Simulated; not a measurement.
**MnIr: magnetic states**

An exercise on one series of results from a longer session: the logs are not shown, and one member is left open.

Computed with an electronic-structure code (DFT PBE, scalar-relativistic, plane waves, PAW, unless a step's input says otherwise).

## Starting point

Symmetry: P4/mmm, No. 123, tetragonal system. The conventional cell has a = 2.726 Å, b = 2.726 Å, c = 3.643 Å, α = 90.00°, β = 90.00°, γ = 90.00°. Mn (site symmetry 4/mmm) is surrounded by 8 Ir at 2.65 Å and 4 Mn at 2.73 Å. Ir (site symmetry 4/mmm) is surrounded by 8 Mn at 2.65 Å and 4 Ir at 2.73 Å.

As a file:

```xyz
2
Lattice="2.7259 0.0000 0.0000 0.0000 2.7259 0.0000 0.0000 0.0000 3.6430" Properties=species:S:1:pos:R:3 pbc="T T T"
Mn    1.3629    1.3629    1.8215
Ir    0.0000    0.0000    0.0000
```

The structure comes from the Crystallography Open Database; it is used as listed.

Set-up of the first run:

input.yaml

```yaml
crystal:
  lattice:
    - [2.7258966415, 0.0, 0.0]
    - [0.0, 2.7258966415, 0.0]
    - [0.0, 0.0, 3.643]
  atoms:
    - { symbol: Mn, position: [0.5, 0.5, 0.5], spin: 4.0 }
    - { symbol: Ir, position: [0.0, 0.0, 0.0] }
basis:
  ecutwfc: 420
kpoints:
  mp_grid: { grid: [6, 6, 6] }
hamiltonian:
  xc: pbe
scf:
  occupations: { method: gaussian, width: 0.1 }
output:
  forces: true
  stress: true
  eigenvalues: true
  populations: true
magnetization:
  spin_polarized: true
```

Command:

```sh
> dft run input.yaml --threads 1 --pin off --max-ram 2560MiB --backend cpu --events-out ev --progress --plain --runs-dir out
```

Among the steps run: A first look at the start; The base run; Magnetic start: no spin polarisation; Start: ferromagnetic; Magnetic start: large parallel starting moments; Start: antiferromagnetic, doubled cell, propagation vector (0, 0, 1/2); Magnetic start: antiferromagnetic, doubled cell, propagation vector (0, 1/2, 0); Start: ferromagnetic, doubled cell; Start: antiferromagnetic, doubled cell, propagation vector (0, 1/2, 1/2); Start: small parallel starting moments.

One of the session's tables, all rows but one given; the rest of the session is left out.

It belongs to the step «Which state is lowest». 

| start | energy above the lowest (meV/atom) | pressure (GPa) |
| --- | --- | --- |
| antiferromagnetic, doubled cell, propagation vector (0, 1/2, 1/2) | 0.00 | -0.4 |
| antiferromagnetic, doubled cell, propagation vector (0, 1/2, 0) | 18.1 | -1.7 |
| antiferromagnetic, doubled cell, propagation vector (0, 0, 1/2) | ? | ? |
| small parallel starting moments | 78.8 | -10.7 |
| ferromagnetic | 85.6 | -2.2 |
| large parallel starting moments | 85.6 | -2.2 |
| no spin | 151 | -17.3 |

Estimate the missing values for antiferromagnetic, doubled cell, propagation vector (0, 0, 1/2).

The run gave: energy above the lowest (meV/atom): 73.9; pressure (GPa): -6.7. In the column «energy above the lowest (meV/atom)» it lies between antiferromagnetic, doubled cell, propagation vector (0, 1/2, 0) (18.1) and small parallel starting moments (78.8).

Limits of these values: Where the doubled cell's mesh is not equivalent to the base mesh, its energy counts from a parallel run in the same cell. Only these starts were tried, so a lower state is not ruled out.

Timing: 10 of the runs behind this (PBE single point; inputs of 2 to 4 atoms) took 4.7 s to 2.5 min of wall time each (median 26 s), on one thread of Intel Xeon 6975P-C (Granite Rapids). The hosts were shared, and the program was a development build.
